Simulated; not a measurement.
Wanted: the native input for a run.

- Task: relaxation of cell and atoms
- Functional: PBEsol
- Potentials or basis: built-in PAW
- Cutoff: 420 eV (not typed: the program's choice for these potentials)
- k mesh: 13 × 13 × 13
- Occupations: fermi-dirac, width 0.05 eV
- Spin: no spin polarisation
- Target pressure: 30 GPa
- Target pressure (GPa): 30

Ga:

```
CELL_PARAMETERS angstrom
-1.38440 1.38440 2.31122
1.38440 -1.38440 2.31122
1.38440 1.38440 -2.31122
ATOMIC_POSITIONS crystal
Ga 0.00000 0.00000 0.00000
```

This isn't the form of Ga at room conditions, which is orthorhombic.

One way to write it, as run:

input.yaml

```yaml
crystal:
  lattice:
    - [-1.3843987196, 1.3843987196, 2.3112238365]
    - [1.3843987196, -1.3843987196, 2.3112238365]
    - [1.3843987196, 1.3843987196, -2.3112238365]
  atoms:
    - { symbol: Ga, position: [0.0, 0.0, 0.0] }
hamiltonian:
  xc: pbesol
  pseudopotentials: { kind: paw }
kpoints:
  mp_grid: { grid: [13, 13, 13] }
scf:
  occupations: { method: fermi_dirac, width: 0.05 }
output:
  forces: true
  stress: true
  eigenvalues: true
  write_density: true
  write_potential: true
  elf: true
  volumetric_format: npy
relax:
  f_tol: 0.01
  max_steps: 40
  cell: { stress_tol: 0.05, p_target: 30.0 }
```

Potentials or basis: built-in PAW.

The run is started by

```sh
$ dft run input.yaml --threads 2 --pin off --max-ram 5632MiB --backend cpu --events-out ev --progress --plain --runs-dir out
```

Results of the run:

```
Relaxed volume                                         : 13.57 Å³/atom
Relaxed cell                                           : a = 2.744 Å, b = 2.744 Å, c = 2.744 Å, α = 124.18°, β = 124.18°, γ = 82.90°
Space group after relaxing (to 0.05 Å)                 : I4/mmm (No. 139)
Energy change on relaxing (the enthalpy is what falls) : +290.7 meV/atom
Ionic steps                                            : 7
Pressure after relaxing                                : 30.0 GPa
Band gap on the k mesh                                 : none (metal or under the smearing width)
```

Caveat: the volume moved by over 15 %; the plane-wave basis is chosen anew once the cell has moved, so the energies of steps on either side of that aren't comparable; the PAW data sets come from PBE, with cores solved anew for the run's functional, which leaves a small shift of forces and pressure.

It took 26 s on 2 threads of Intel(R) Xeon(R) Processor @ 2.50GHz (Skylake/Cascade Lake), on a shared host, peak memory 0.37 GiB.
